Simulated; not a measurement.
## ZnNi: how the free axis answers a strain

ZnNi, P4/mmm, a = 2.713 Å, c = 3.280 Å. The structure is a COD entry; whether it is the stable form wasn't checked. The program: PBE, PAW, 420 eV, Γ-centred 16×16×12 mesh on 2 atoms, Gaussian smearing 0.10 eV; no spin polarisation. Series: biaxial strain in the a-b plane, c and atoms relaxed; x is the strain in per cent. y is the change of c in per cent of 3.280 Å.

```tsv
x (%)	y (%)
-3.0	?
-2.0	3.15
-1.0	1.60
0.0	0.00
1.0	-1.54
2.0	-3.06
3.0	-4.74
```

Question: Fit y = c1 x + c2 x² to the other rows, say what c1 measures, and predict the missing y.

Answer: Least squares on the rows shown. y = −1.569 x + 0.001030 x². With no stress along c, c1 = −2C13/C33 = -1.569. At −2 the volume would not change at all; a value this near to it means that the crystal resists a change of volume much more than one of shape. At x = -3.0 the fit asked for gives 4.72 %. The run gave 4.67 %, so the fit is 0.05 % too high, within twice the rms miss on the fitted rows (0.04 %).

Wall-clock times with 2 atoms in the input, where recorded: PBE single point, 7.3 s; PBE cell relaxation (6 runs), 17 to 23 s each. They ran on one thread (processor not recorded). Each time covers all that its run computed. The program was a development build.
